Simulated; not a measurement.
# SnP3: a relaxation

Aim: relax the cell and atoms of SnP3.

Method: DFT PBE, scalar-relativistic, plane waves, PAW.

### 1 Starting point

Symmetry: R-3m, No. 166, trigonal system. The conventional cell has a = 7.379 Å, b = 7.379 Å, c = 10.513 Å, α = 90.00°, β = 90.00°, γ = 120.00°. Around Sn (site symmetry 3m) lie 6 P at 2.66 to 2.92 Å. Around P (site symmetry m) lie 2 P at 2.22 Å and 2 Sn at 2.66 to 2.92 Å.

As a file:

```cif
data_structure
_symmetry_space_group_name_H-M 'P 1'
_symmetry_Int_Tables_number 1
_cell_length_a 5.5160
_cell_length_b 5.5160
_cell_length_c 5.5160
_cell_angle_alpha 83.953
_cell_angle_beta 83.953
_cell_angle_gamma 83.953
_cell_volume 165.22
loop_
_atom_site_label
_atom_site_type_symbol
_atom_site_fract_x
_atom_site_fract_y
_atom_site_fract_z
_atom_site_occupancy
Sn1 Sn 0.25760 0.25760 0.25760 1
Sn2 Sn 0.74240 0.74240 0.74240 1
P1 P 0.79670 0.25500 0.79670 1
P2 P 0.79670 0.79670 0.25500 1
P3 P 0.25500 0.79670 0.79670 1
P4 P 0.20330 0.74500 0.20330 1
P5 P 0.74500 0.20330 0.20330 1
P6 P 0.20330 0.20330 0.74500 1
```

Source of the structure: the Crystallography Open Database.

### 2 A first look at the start

File input.yaml:

```yaml
crystal:
  lattice:
    - [3.6892503374, 2.1299896754, 3.50417]
    - [-3.6892503374, 2.1299896754, 3.50417]
    - [0.0, -4.2599793508, 3.50417]
  atoms:
    - { symbol: Sn, position: [0.2576, 0.2576, 0.2576] }
    - { symbol: Sn, position: [0.7424, 0.7424, 0.7424] }
    - { symbol: P, position: [0.7967, 0.255, 0.7967] }
    - { symbol: P, position: [0.7967, 0.7967, 0.255] }
    - { symbol: P, position: [0.255, 0.7967, 0.7967] }
    - { symbol: P, position: [0.2033, 0.745, 0.2033] }
    - { symbol: P, position: [0.745, 0.2033, 0.2033] }
    - { symbol: P, position: [0.2033, 0.2033, 0.745] }
basis:
  ecutwfc: 420
kpoints:
  mp_grid: { grid: [3, 3, 3] }
hamiltonian:
  xc: pbe
scf:
  occupations: { method: gaussian, width: 0.1 }
output:
  forces: true
  stress: true
  eigenvalues: true
```

Run with:

```
> dft run input.yaml --threads 4 --pin off --max-ram 9216MiB --backend cpu --events-out ev --progress --plain --runs-dir out
```

Log (excerpt; [...] marks lines left out):

```text
[...]
SCF converged after 7 iterations
Free energy (F): -16582.684536 eV
[...]
E sigma→0 (E₀):  -16582.674110 eV
Entropy (-TS):   -0.020851 eV (-2.606 meV/atom)
Fermi energy:    8.950654 eV
[...]
--- Forces (eV/Å), atoms counted from 1 ---
  atom   1  Sn    -0.00000000    -0.00000000    -0.21394236
  atom   2  Sn     0.00000000     0.00000000     0.21394236
  atom   3  P      0.07481782    -0.04319609     0.01058448
  atom   4  P      0.00000000     0.08639218     0.01058448
  atom   5  P     -0.07481782    -0.04319609     0.01058448
  atom   6  P     -0.07481782     0.04319609    -0.01058448
  atom   7  P      0.07481782     0.04319609    -0.01058448
  atom   8  P     -0.00000000    -0.08639218    -0.01058448
[...]
--- Stress (GPa, compression-positive) ---
        2.626802       0.000000       0.000000
        0.000000       2.626802       0.000000
       -0.000000      -0.000000       1.965108
  P = ⅓ Tr σ = 2.4062 GPa (24.062 kbar)
--- Band table (eV; the first three rows and the last of 6) ---
[...]
```

It took 0.93 s on 4 threads of Arm Neoverse V1, shared host; peak memory 0.48 GiB.

From the probe: pressure 2.4 GPa, largest force 0.21 eV/Å, gap on this mesh none (metal). By this gap the next run takes a mesh of 6×6×6.

(Continued in part 2 of 3.)
